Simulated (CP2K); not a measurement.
Crystal: PbO (Litharge).

```
Pb O
1.0
     3.99000    0.00000    0.00000
     0.00000    3.99000    0.00000
     0.00000    0.00000    5.01000
Pb O
2 2
Direct
  0.50000 0.00000 0.76000
  0.00000 0.50000 0.24000
  0.50000 0.50000 0.00000
  0.00000 0.00000 0.00000
```

Base run:

```yaml
Program: CP2K 2026.2
Functional: OLYP
Potentials_or_basis: POTENTIAL_UZH Pb GTH-PBE-q4, O GTH-PBE-q6; TZVP-MOLOPT-PBE-GTH basis
Density_cutoff: 11565 eV
k_mesh: 7 × 7 × 6
Occupations: fermi-dirac, width 0.05 eV
Spin: no spin polarisation
```

Its results: band gap on the k mesh 1.36 eV, indirect (least direct gap 2.38 eV); pressure 5.4 GPa; largest force 0.060 eV/Å.

Q: The run is repeated on the same cell with these changes: functional from OLYP to PBE. What comes out?

A: Band gap on the k mesh 1.19 eV, indirect (least direct gap 2.22 eV); pressure 5.0 GPa; largest force 0.240 eV/Å.

PBE binds more tightly than OLYP, so the same cell stands under less pressure.

Caveats: spin-orbit coupling is left out, which as a rule narrows the gap of such compounds by several tenths of an eV; the mesh misses the band edges, which the band path finds closer together; the basis of atomic orbitals isn't converged, which shifts pressures, moduli and gaps; the potentials were made for another functional, which shifts forces and pressure (some runs).

Wall time of the runs with 4 atoms in the input: PBE band structure, 13 s; OLYP band structure, 13 s. They ran on one thread of AMD EPYC 9R45 (Zen 5). Launch command: `OMP_NUM_THREADS=1 cp2k.psmp -i pbo_bands.inp -o pbo_bands.out`. This isn't a like-for-like benchmark. The hosts were shared with other jobs, which can slow a run.
